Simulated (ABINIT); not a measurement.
# MgSe (Fm-3m) in ABINIT: a series of runs

Aim: see how the results for MgSe move with the level of theory and the settings. Levels: PBE, PBE0. Tasks: single point.

Everything below comes from runs of ABINIT 10.8.3 (patched build). Logs are shortened: lines on timing, memory, paths and dates and some standing lists are left out, and cuts for length are marked. The log counts tension as positive stress, the text compression.

## (1) The structure

The structure is cubic, space group Fm-3m (No. 225). Conventional cell: a = 5.451 Å, b = 5.451 Å, c = 5.451 Å, α = 90.00°, β = 90.00°, γ = 90.00°. Se (site symmetry m-3m) has 6 Mg at 2.73 Å as nearest neighbours. Mg (site symmetry m-3m) is surrounded by 6 Se at 2.73 Å.

## (2) Single point, PBE

File run.abi:

```
# Pseudopotentials
pp_dirpath "./"
pseudos "Se_ONCV_PBE-1.2.upf, Mg_ONCV_PBE-1.2.upf"

# Structure
acell 3*1.0
rprim
     0.0000000000     5.1504485527     5.1504485527
     5.1504485527     0.0000000000     5.1504485527
     5.1504485527     5.1504485527     0.0000000000
ntypat 2
znucl 34 12
natom 2
typat 1 2
xred
     0.5000000000     0.5000000000     0.5000000000
     0.0000000000     0.0000000000     0.0000000000

# Plane-wave basis
ecut 32.0

# k points
kptopt 1
ngkpt 6 6 6
nshiftk 1
shiftk 0.0 0.0 0.0

# Exchange and correlation
ixc 11

# Bands and occupations
nband 10
occopt 1

# SCF cycle
nstep 100
tolvrs 1.0e-10
diemac 6.0

# Output
iomode 3
prtwf 0
prtden 0
prteig 0
prtebands 0
enunit 1
```

Potentials or basis: SG15 NC PBE v1.2.

Launch:

```bash
$ mpirun --bind-to none -np 8 abinit run.abi > log 2>&1
```

run.abo:

```text
.Version 10.8.3 of ABINIT
 Symmetries : space group Fm -3 m (#225); Bravais cF (face-center cubic)
================================================================================
 Values of the parameters that define the memory need of the present run
     intxc =       0    ionmov =       0      iscf =       7    lmnmax =       6
     lnmax =       6     mgfft =      40  mpssoang =       3    mqgrid =    3001
     natom =       2  nloc_mem =       1    nspden =       1   nspinor =       1
    nsppol =       1      nsym =      48    n1xccc =       0    ntypat =       2
    occopt =       1   xclevel =       2
       mpw =        2382          nfft =       64000          nkpt =          16
================================================================================
================================================================================

--------------------------------------------------------------------------------
------------- Echo of variables that govern the present computation ------------
--------------------------------------------------------------------------------
 -outvars: echo values of preprocessed input variables --------
            acell      1.0000000000E+00  1.0000000000E+00  1.0000000000E+00 Bohr
              amu      7.89600000E+01  2.43050000E+01
           diemac      6.00000000E+00
             ecut      3.20000000E+01 Hartree
           enunit           1
              ixc          11
         kptrlatt        6    0    0      0    6    0      0    0    6
          kptrlen      4.37030052E+01
            natom           2
            nband          10
            ngfft          40      40      40
             nkpt          16
            nstep         100
             nsym          48
           ntypat           2
           prtden           0
        prtebands           0
           prteig           0
            prtwf           0
            rprim      0.0000000000E+00  5.1504485527E+00  5.1504485527E+00
                       5.1504485527E+00  0.0000000000E+00  5.1504485527E+00
                       5.1504485527E+00  5.1504485527E+00  0.0000000000E+00
          spgroup         225
           tolvrs      1.00000000E-10
            typat      1  2
           xangst      2.7254999982E+00  2.7254999982E+00  2.7254999982E+00
                       0.0000000000E+00  0.0000000000E+00  0.0000000000E+00
            xcart      5.1504485527E+00  5.1504485527E+00  5.1504485527E+00
                       0.0000000000E+00  0.0000000000E+00  0.0000000000E+00
             xred      5.0000000000E-01  5.0000000000E-01  5.0000000000E-01
                       0.0000000000E+00  0.0000000000E+00  0.0000000000E+00
            znucl       34.00000   12.00000

================================================================================

 chkinp: Checking input parameters for consistency.

================================================================================
== DATASET  1 ==================================================================
[... 87 lines left out ...]
...

 Integrated electronic density in atomic spheres:
 ------------------------------------------------
 Atom  Sphere_radius  Integrated_density
    1        2.00000          3.32611980
    2        2.00000          8.25466139
================================================================================

 ----iterations are completed or convergence reached----

 Mean square residual over all n,k,spin=   14.372E-09; max=  22.299E-07
 reduced coordinates (array xred) for    2 atoms
       0.500000000000      0.500000000000      0.500000000000
       0.000000000000      0.000000000000      0.000000000000
 rms dE/dt=  0.0000E+00; max dE/dt=  0.0000E+00; dE/dt below (all hartree)
    1       0.000000000000      0.000000000000      0.000000000000
    2       0.000000000000      0.000000000000      0.000000000000

 cartesian coordinates (angstrom) at end:
    1      2.72549999816817     2.72549999816817     2.72549999816817
    2      0.00000000000000     0.00000000000000     0.00000000000000

 cartesian forces (hartree/bohr) at end:
    1     -0.00000000000000    -0.00000000000000    -0.00000000000000
    2     -0.00000000000000    -0.00000000000000    -0.00000000000000
 frms,max,avg= 0.0000000E+00 0.0000000E+00   0.000E+00  0.000E+00  0.000E+00 h/b

 cartesian forces (eV/Angstrom) at end:
    1     -0.00000000000000    -0.00000000000000    -0.00000000000000
    2     -0.00000000000000    -0.00000000000000    -0.00000000000000
 frms,max,avg= 0.0000000E+00 0.0000000E+00   0.000E+00  0.000E+00  0.000E+00 e/A
 length scales=  1.000000000000  1.000000000000  1.000000000000 bohr
              =  0.529177210544  0.529177210544  0.529177210544 angstroms
 Fermi (or HOMO) energy (eV) =   5.12712   Average Vxc (eV)=  -9.57918
 Eigenvalues (   eV  ) for nkpt=  16  k points:
 kpt#   1, nband= 10, wtk=  0.00463, kpt=  0.0000  0.0000  0.0000 (reduced coord)
 -70.26383  -36.99585  -36.99585  -36.99585   -7.82681    5.12712    5.12712    5.12712
   7.70257   12.54251
 prteigrs : prtvol=0 or 1, do not print more k-points.

--- !EnergyTerms
iteration_state     : {dtset: 1, }
comment             : Components of total free energy in Hartree
kinetic             :  2.79341676962244E+01
hartree             :  1.76946938181591E+01
xc                  : -9.07816007809669E+00
Ewald energy        : -3.66137619152481E+01
psp_core            :  9.00127163168123E-01
local_psp           : -5.78965424822948E+01
non_local_psp       : -6.81162135715900E+00
total_energy        : -6.38710971552470E+01
total_energy_eV     : -1.73802109464600E+03
band_energy         : -1.31849370688327E+01
...

 Cartesian components of stress tensor (hartree/bohr^3)
  sigma(1 1)= -6.46090773E-05  sigma(3 2)=  0.00000000E+00
  sigma(2 2)= -6.46090773E-05  sigma(3 1)=  0.00000000E+00
  sigma(3 3)= -6.46090773E-05  sigma(2 1)=  0.00000000E+00

-Cartesian components of stress tensor (GPa)         [Pressure=  1.9009E+00 GPa]
- sigma(1 1)= -1.90086468E+00  sigma(3 2)=  0.00000000E+00
- sigma(2 2)= -1.90086468E+00  sigma(3 1)=  0.00000000E+00
- sigma(3 3)= -1.90086468E+00  sigma(2 1)=  0.00000000E+00

== END DATASET(S) ==============================================================
================================================================================

 -outvars: echo values of variables after computation  --------
            acell      1.0000000000E+00  1.0000000000E+00  1.0000000000E+00 Bohr
           etotal     -6.3871097155E+01
            fcart     -0.0000000000E+00 -0.0000000000E+00 -0.0000000000E+00
                      -0.0000000000E+00 -0.0000000000E+00 -0.0000000000E+00
            rprim      0.0000000000E+00  5.1504485527E+00  5.1504485527E+00
                       5.1504485527E+00  0.0000000000E+00  5.1504485527E+00
                       5.1504485527E+00  5.1504485527E+00  0.0000000000E+00
           strten     -6.4609077331E-05 -6.4609077331E-05 -6.4609077331E-05
                       0.0000000000E+00  0.0000000000E+00  0.0000000000E+00
           xangst      2.7254999982E+00  2.7254999982E+00  2.7254999982E+00
                       0.0000000000E+00  0.0000000000E+00  0.0000000000E+00
             xred      5.0000000000E-01  5.0000000000E-01  5.0000000000E-01
                       0.0000000000E+00  0.0000000000E+00  0.0000000000E+00
 Calculation completed.
```

Wall time 2.5 s (8 MPI ranks of Arm Neoverse V1, shared host); peak memory 0.56 GiB.

Results:

```yaml
Free_energy: -1738.0211 eV
Pressure: 1.9 GPa
Band_gap_on_the_k_mesh: 1.79 eV, indirect (least direct gap 2.58 eV)
Valence_electrons_inside_the_program's_atomic_spheres: Se 3.33; Mg 8.25
```

A k mesh can miss the band edges. A hybrid or GW would open this gap; PBE tends to underestimate it.

## (3) Single point, PBE0

Changes to run.abi since step 2:

```diff
@@ -28,3 +28,3 @@
 # Exchange and correlation
-ixc 11
+ixc 41
 
@@ -35,5 +35,5 @@
 # SCF cycle
-nstep 100
-tolvrs 1.0e-10
+nstep 60
 diemac 6.0
+toldfe 1.0e-7
```

Potentials or basis: SG15 NC PBE v1.2.

Launch:

```bash
$ mpirun --bind-to none -np 8 abinit run.abi > log 2>&1
```

run.abo:

```text
.Version 10.8.3 of ABINIT
 Symmetries : space group Fm -3 m (#225); Bravais cF (face-center cubic)
================================================================================
 Values of the parameters that define the memory need of the present run
     intxc =       0    ionmov =       0      iscf =       7    lmnmax =       6
     lnmax =       6     mgfft =      40  mpssoang =       3    mqgrid =    3001
     natom =       2  nloc_mem =       1    nspden =       1   nspinor =       1
    nsppol =       1      nsym =      48    n1xccc =       0    ntypat =       2
    occopt =       1   xclevel =       2
       mpw =        2421          nfft =       64000          nkpt =          16
================================================================================
================================================================================

--------------------------------------------------------------------------------
------------- Echo of variables that govern the present computation ------------
--------------------------------------------------------------------------------
 -outvars: echo values of preprocessed input variables --------
            acell      1.0000000000E+00  1.0000000000E+00  1.0000000000E+00 Bohr
              amu      7.89600000E+01  2.43050000E+01
           diemac      6.00000000E+00
             ecut      3.20000000E+01 Hartree
           enunit           1
              ixc          41
                       outvar_i_n : Printing only first  50 k-points.
         kptrlatt        6    0    0      0    6    0      0    0    6
          kptrlen      4.37030052E+01
            natom           2
            nband          10
          nbandhf           8
            ngfft          40      40      40
             nkpt          16
           nkpthf         216
            nstep          60
             nsym          48
           ntypat           2
           prtden           0
        prtebands           0
           prteig           0
            prtwf           0
            rprim      0.0000000000E+00  5.1504485527E+00  5.1504485527E+00
                       5.1504485527E+00  0.0000000000E+00  5.1504485527E+00
                       5.1504485527E+00  5.1504485527E+00  0.0000000000E+00
          spgroup         225
           toldfe      1.00000000E-07 Hartree
            typat      1  2
          usefock           1
           xangst      2.7254999982E+00  2.7254999982E+00  2.7254999982E+00
                       0.0000000000E+00  0.0000000000E+00  0.0000000000E+00
            xcart      5.1504485527E+00  5.1504485527E+00  5.1504485527E+00
                       0.0000000000E+00  0.0000000000E+00  0.0000000000E+00
             xred      5.0000000000E-01  5.0000000000E-01  5.0000000000E-01
                       0.0000000000E+00  0.0000000000E+00  0.0000000000E+00
            znucl       34.00000   12.00000

================================================================================

 chkinp: Checking input parameters for consistency.

================================================================================
== DATASET  1 ==================================================================

--- !DatasetInfo
iteration_state: {dtset: 1, }
dimensions: {natom: 2, nkpt: 16, mband: 10, nsppol: 1, nspinor: 1, nspden: 1, mpw: 2421, }
cutoff_energies: {ecut:  32.0, pawecutdg:  -1.0, }
electrons: {nelect:   1.60000000E+01, charge:   0.00000000E+00, occopt:   1.00000000E+00, tsmear:   1.00000000E-02, }
meta: {optdriver: 0, ionmov: 0, optcell: 0, iscf: 7, paral_kgb: 0, }
...

 Exchange-correlation functional for the present dataset will be:
  PBE0 with alpha=0.25

 Real(R)+Recip(G) space primitive vectors, cartesian coordinates (Bohr,Bohr^-1):
 R(1)=  0.0000000  5.1504486  5.1504486  G(1)= -0.0970789  0.0970789  0.0970789
[... 47 lines left out ...]
--- !ResultsGS
iteration_state: {dtset: 1, }
comment   : Summary of ground state results
lattice_vectors:
- [  0.0000000,   5.1504486,   5.1504486, ]
- [  5.1504486,   0.0000000,   5.1504486, ]
- [  5.1504486,   5.1504486,   0.0000000, ]
lattice_lengths: [   7.28383,    7.28383,    7.28383, ]
lattice_angles: [ 60.000,  60.000,  60.000, ] # degrees, (23, 13, 12)
lattice_volume:   2.7325314E+02
convergence: {deltae: -1.474E-09, res2:  3.610E-06, residm:  1.095E-06, diffor: null, }
etotal    :  -6.38973291E+01
entropy   :   0.00000000E+00
fermie    :   1.55432278E-01
cartesian_stress_tensor: # hartree/bohr^3
- [ -2.53044757E-05,   0.00000000E+00,   0.00000000E+00, ]
- [  0.00000000E+00,  -2.53044757E-05,   0.00000000E+00, ]
- [  0.00000000E+00,   0.00000000E+00,  -2.53044757E-05, ]
pressure_GPa:   7.4448E-01
xred      :
- [  5.0000E-01,   5.0000E-01,   5.0000E-01, Se]
- [  0.0000E+00,   0.0000E+00,   0.0000E+00, Mg]
cartesian_forces: # hartree/bohr
- [ -0.00000000E+00,  -0.00000000E+00,  -0.00000000E+00, ]
- [ -0.00000000E+00,  -0.00000000E+00,  -0.00000000E+00, ]
force_length_stats: {min:   0.00000000E+00, max:   0.00000000E+00, mean:   0.00000000E+00, }
...

 Integrated electronic density in atomic spheres:
 ------------------------------------------------
 Atom  Sphere_radius  Integrated_density
    1        2.00000          3.32838837
    2        2.00000          8.23880524
================================================================================

 ----iterations are completed or convergence reached----

 Mean square residual over all n,k,spin=   14.940E-09; max=  10.946E-07
 reduced coordinates (array xred) for    2 atoms
       0.500000000000      0.500000000000      0.500000000000
       0.000000000000      0.000000000000      0.000000000000
 rms dE/dt=  0.0000E+00; max dE/dt=  0.0000E+00; dE/dt below (all hartree)
    1       0.000000000000      0.000000000000      0.000000000000
    2       0.000000000000      0.000000000000      0.000000000000

 cartesian coordinates (angstrom) at end:
    1      2.72549999816817     2.72549999816817     2.72549999816817
    2      0.00000000000000     0.00000000000000     0.00000000000000

 cartesian forces (hartree/bohr) at end:
    1     -0.00000000000000    -0.00000000000000    -0.00000000000000
    2     -0.00000000000000    -0.00000000000000    -0.00000000000000
 frms,max,avg= 0.0000000E+00 0.0000000E+00   0.000E+00  0.000E+00  0.000E+00 h/b

 cartesian forces (eV/Angstrom) at end:
    1     -0.00000000000000    -0.00000000000000    -0.00000000000000
    2     -0.00000000000000    -0.00000000000000    -0.00000000000000
 frms,max,avg= 0.0000000E+00 0.0000000E+00   0.000E+00  0.000E+00  0.000E+00 e/A
 length scales=  1.000000000000  1.000000000000  1.000000000000 bohr
              =  0.529177210544  0.529177210544  0.529177210544 angstroms
 Fermi (or HOMO) energy (eV) =   4.22953   Average Vxc (eV)=  -7.56184
 Eigenvalues (   eV  ) for nkpt=  16  k points:
 kpt#   1, nband= 10, wtk=  0.00463, kpt=  0.0000  0.0000  0.0000 (reduced coord)
 -76.17122  -40.21186  -40.21186  -40.21186  -10.01469    4.22953    4.22953    4.22953
   8.41940   13.34366
 prteigrs : prtvol=0 or 1, do not print more k-points.

--- !EnergyTerms
iteration_state     : {dtset: 1, }
comment             : Components of total free energy in Hartree
kinetic             :  2.79358677595677E+01
hartree             :  1.76708092926264E+01
xc                  : -6.97754587288650E+00
Ewald energy        : -3.66137619152481E+01
psp_core            :  9.00127163168123E-01
local_psp           : -5.78683616033063E+01
non_local_psp+x     : -8.94446390610710E+00
total_energy        : -6.38973290821858E+01
...

--- !EnergyTermsDC
iteration_state     : {dtset: 1, }
comment             : '"Double-counting" decomposition of free energy'
band_energy         : -1.47269346466574E+01
Ewald energy        : -3.66137619152481E+01
psp_core            :  9.00127163168123E-01
xc_dc               : -1.34567938390383E+01
total_energy_dc     : -6.38973632377757E+01
...

 Cartesian components of stress tensor (hartree/bohr^3)
  sigma(1 1)= -2.53044757E-05  sigma(3 2)=  0.00000000E+00
  sigma(2 2)= -2.53044757E-05  sigma(3 1)=  0.00000000E+00
  sigma(3 3)= -2.53044757E-05  sigma(2 1)=  0.00000000E+00

-Cartesian components of stress tensor (GPa)         [Pressure=  7.4448E-01 GPa]
- sigma(1 1)= -7.44483378E-01  sigma(3 2)=  0.00000000E+00
- sigma(2 2)= -7.44483378E-01  sigma(3 1)=  0.00000000E+00
- sigma(3 3)= -7.44483378E-01  sigma(2 1)=  0.00000000E+00

== END DATASET(S) ==============================================================
================================================================================

 -outvars: echo values of variables after computation  --------
            acell      1.0000000000E+00  1.0000000000E+00  1.0000000000E+00 Bohr
           etotal     -6.3897329082E+01
            fcart     -0.0000000000E+00 -0.0000000000E+00 -0.0000000000E+00
                      -0.0000000000E+00 -0.0000000000E+00 -0.0000000000E+00
            rprim      0.0000000000E+00  5.1504485527E+00  5.1504485527E+00
                       5.1504485527E+00  0.0000000000E+00  5.1504485527E+00
                       5.1504485527E+00  5.1504485527E+00  0.0000000000E+00
           strten     -2.5304475678E-05 -2.5304475678E-05 -2.5304475678E-05
                       0.0000000000E+00  0.0000000000E+00  0.0000000000E+00
           xangst      2.7254999982E+00  2.7254999982E+00  2.7254999982E+00
                       0.0000000000E+00  0.0000000000E+00  0.0000000000E+00
             xred      5.0000000000E-01  5.0000000000E-01  5.0000000000E-01
                       0.0000000000E+00  0.0000000000E+00  0.0000000000E+00
 Calculation completed.
```

Run time: 26 min. Hardware: 8 MPI ranks of Arm Neoverse V1, shared host; peak memory 1.3 GiB.

Results:

| Property | Result |
| --- | --- |
| Free energy | -1738.7349 eV |
| Pressure | 0.7 GPa |
| Band gap on the k mesh | 3.30 eV, indirect (least direct gap 4.19 eV) |
| Valence electrons inside the program's atomic spheres | Se 3.33; Mg 8.24 |

Levels at points of the mesh, in eV from the valence-band top:
```tsv
k point	band 6	band 7	band 8	band 9	band 10
(0.00, 0.00, 0.00)	0.00	0.00	0.00	4.19	9.11
(0.50, 0.00, 0.00)	-5.49	-0.65	-0.65	5.37	7.83
(0.50, 0.50, 0.00)	-4.74	-1.97	-1.97	3.30	5.43
```

Caveat: the potentials were made for another functional, which shifts forces and pressure. A k mesh can miss the band edges.
